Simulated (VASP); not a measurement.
## CuPd: single point with PBE

CuPd:

```
CELL_PARAMETERS angstrom
2.96795 0.00000 0.00000
0.00000 2.96795 0.00000
0.00000 0.00000 2.96795
ATOMIC_POSITIONS crystal
Cu 0.00000 0.00000 0.00000
Pd 0.50000 0.50000 0.50000
```

The cell isn't the ideal one: volume scaled by 0.98.

```
Program                : VASP 6.6.1
Task                   : single point
Functional             : PBE
Potentials or basis    : VASP PAW PBE potentials, release 64 (Cu, Pd)
Cutoff                 : 520 eV
k mesh                 : 14 × 14 × 14
Occupations            : fermi-dirac, width 0.05 eV
Spin                   : no spin polarisation
Dipole correction      : no
Further INCAR settings : ALGO = Normal; EDIFF = 1e-07; NBANDS = 18
```

| Quantity | Value |
| --- | --- |
| Pressure | 8.3 GPa |
| Band gap on the k mesh | none (metal or under the smearing width) |

Levels at points of the mesh, in eV from the Fermi level:
| k point | band 8 | band 9 | band 10 | band 11 | band 12 | band 13 | band 14 | band 15 |
| --- | --- | --- | --- | --- | --- | --- | --- | --- |
| (0.00, 0.00, 0.00) | -1.13 | -0.12 | -0.12 | -0.12 | 9.08 | 9.08 | 9.08 | 16.21 |
| (0.50, 0.00, 0.00) | -2.00 | -1.63 | -1.03 | -0.61 | 1.16 | 14.73 | 16.19 | 16.19 |
| (0.50, 0.50, 0.00) | -0.24 | 0.03 | 0.03 | 0.85 | 0.85 | 6.96 | 7.06 | 15.72 |
| (0.50, 0.50, 0.50) | -1.26 | -0.18 | -0.18 | 6.55 | 8.05 | 8.05 | 8.05 | 9.48 |

It took 36 s on 1 thread of AMD EPYC 7R13 Processor (Zen 3) (shared host), peak memory 0.15 GiB.
